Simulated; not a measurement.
**ZrO2 with arsenic replacing O: Gradients and hyperfine constants around a point defect**

Defect: arsenic replacing O, neutral cell, 48 atoms; a supercell of ZrO2 (baddeleyite type, P2_1/c) built from a COD entry (perhaps calculated rather than measured), with the ions relaxed around the defect (PBE).

```
CELL_PARAMETERS angstrom
-5.99646 5.20230 5.25516
4.30094 -5.20230 5.25516
5.99646 5.20230 -5.25516
ATOMIC_POSITIONS crystal
Zr 0.10367 0.25876 0.15716
Zr 0.63220 0.74253 0.16126
Zr 0.62995 0.24389 0.65603
Zr 0.12182 0.74018 0.65068
Zr 0.41370 0.50363 0.62609
Zr 0.91931 0.00942 0.63431
Zr 0.91336 0.51294 0.12983
Zr 0.42174 0.97901 0.10473
Zr 0.87918 0.76580 0.84882
Zr 0.37637 0.25990 0.84219
Zr 0.37910 0.76159 0.33916
Zr 0.86988 0.25438 0.34152
Zr 0.59201 0.49907 0.37309
Zr 0.08942 0.00055 0.36732
Zr 0.08309 0.49255 0.86390
Zr 0.58368 0.99055 0.85707
O 0.62882 0.47140 0.60928
O 0.12188 0.96686 0.60489
O 0.11853 0.47431 0.10077
O 0.63358 0.95900 0.09801
O 0.13024 0.29969 0.41282
O 0.64302 0.78399 0.40666
O 0.63904 0.28777 0.90060
O 0.14003 0.78149 0.89740
O 0.37699 0.53650 0.38786
O 0.88220 0.03836 0.40331
O 0.88384 0.54258 0.89904
O 0.38422 0.03420 0.89374
O 0.86494 0.72010 0.59812
O 0.36451 0.22222 0.60524
O 0.36368 0.70805 0.08750
O 0.85387 0.22024 0.09110
As 0.31267 0.14099 0.27042
O 0.84407 0.70863 0.21518
O 0.84613 0.20862 0.72316
O 0.33982 0.70521 0.70799
O 0.50671 0.54925 0.88507
O 0.01753 0.05510 0.89693
O 0.99801 0.54203 0.38038
O 0.54073 0.04231 0.39055
O 0.65494 0.79298 0.77135
O 0.16131 0.29727 0.79029
O 0.16321 0.79719 0.29812
O 0.64989 0.28724 0.27869
O 0.49638 0.45243 0.11718
O 0.95381 0.94914 0.10494
O 0.98407 0.45177 0.61053
O 0.49283 0.95835 0.60973
```

Atoms are numbered from 1 in the order listed; like atoms form one site, named after its first atom.

The defect sits at fractional position (0.3127, 0.1410, 0.2704).

All values are calculated (DFT, PBE, plane waves and PAW, scalar-relativistic, collinear spin, 420 eV cutoff, Γ-centred 3×3×3 k-points, Fermi–Dirac smearing 0.01 eV), not measured. Start moments as typed (μB): 1 on each As, none on the rest.

C_Q = eQV_zz/h, which is 24.18 MHz for Q = 1 b and V_zz = 10²¹ V/m²; η = (V_xx − V_yy)/V_zz.

Moments used: Q(75As) = 311.0 mb; Q(91Zr) = -176.0 mb; Q(17O) = -25.58 mb.

A_iso = (2μ₀/3) g_e μB g_N μN ρ_s(0)/(2S h), the Fermi-contact part, from the all-electron spin density at the nucleus; none is given for heavy atoms that carry spin.

The last gradient column comes from a run on the pure host: its own cell of 12 atoms at the same lattice, PBE, 5×5×5 k-points, ions relaxed with PBE. Small differences can come from the two k-meshes. Its pressure is 5 GPa.

(1) List the sites by distance from the defect with their parameters.

## Answers

(1) The cell carries 1 unpaired electron (S = 1/2).

```tsv
site	atoms alike	distance (Å)	V_zz (10²¹ V/m²)	η	C_Q (MHz)	V_zz (η) in the pure host	m (μB)	A_iso (MHz)
As	1	0.00	32.9	0.39	247	O 1.02 (0.80)	0.29	46.1 (75As)
Zr8	1	2.48	-7.53	0.45	32.0	5.39 (0.13)	0.00	4.5 (91Zr)
Zr1	1	2.53	-6.69	0.76	28.5	5.39 (0.13)	0.04	-58.5 (91Zr)
O40	1	2.56	1.73	0.68	-1.07	1.02 (0.80)	0.07	-21.6 (17O)
O46	1	2.68	-1.11	0.92	0.688	1.02 (0.80)	0.06	-13.4 (17O)
Zr14	1	2.76	-4.73	0.97	20.1	5.39 (0.13)	0.00	4.3 (91Zr)
O30	1	2.80	1.52	0.39	-0.943	1.09 (0.74)	0.02	-12.2 (17O)
O17	1	2.81	0.80	0.38	-0.497	1.09 (0.74)	0.05	-32.4 (17O)
Zr13	1	2.85	8.37	0.51	-35.6	5.39 (0.13)	0.01	-5.9 (91Zr)
O25	1	2.92	1.24	0.36	-0.769	1.09 (0.74)	0.00	-0.3 (17O)
O21	1	2.96	1.04	0.15	-0.643	1.09 (0.74)	0.00	0.6 (17O)
O43	1	3.00	-1.26	0.81	0.782	1.02 (0.80)	0.00	0.4 (17O)
O39	1	5.31	1.47	0.36	-0.912	1.02 (0.80)	0.00	-0.1 (17O)
Zr16	1	5.52	7.09	0.21	-30.2	5.39 (0.13)	0.00	0.2 (91Zr)
```

The nearest sites are listed, then the nearest (where missing) and the farthest of each element: 14 of 48 sites, with |V_zz| up to 7.85 on the others.

Against the pure host, among the host's own atoms, the gradient tensor moves most on Zr8 at 2.48 Å, by 11.01 along its most changed direction (V_zz from 5.39 to -7.53); on Zr16, the farthest listed (5.52 Å), it moves by 2.03. On Zr1, O46, Zr14, O21 and O43 the largest value lies along another axis than in the host, so the two V_zz can't be compared directly.

The impurity has 4 Zr at 2.48–2.85 Å; also 2 Zr at 3.18–3.24 Å. It stands 1.1 Å off the host's site.

The defect repeats with the cell of 48 atoms, so it feels its images. O39 and Zr16 lie about as near to a second image as to the first, so V_zz and η there (zeros too) aren't those beside a lone defect. Without spin–orbit coupling (the program notes it for Zr) the gradients can shift by some per cent, and by up to a factor of two as the program warns. With a gap of 0.6 eV on this mesh, small gradients can still move by 0.1 × 10²¹ V/m² or more as the k-mesh gets denser. The cell keeps the host's lattice, and with the defect in it the PBE pressure is 7 GPa. The run lost most of its start moments on As; a state with other moments may lie lower. Where η is near 1 the sign of V_zz means little. Semilocal functionals spread defect spins too far and underestimate core polarisation.

Run times: of two timed runs behind this (inputs of 12 to 48 atoms), the shorter took 3.6 min of wall time and the longer 27 min, on 1 to 4 threads of Arm Neoverse N1 or Intel Xeon Platinum 8259CL (Skylake/Cascade Lake). Launch command of the longer: `dft run input.yaml --threads 4 --pin off --max-ram 10240MiB --backend cpu --events-out ev --progress --plain --runs-dir out`. The machines were shared with other jobs. The program was a development build.
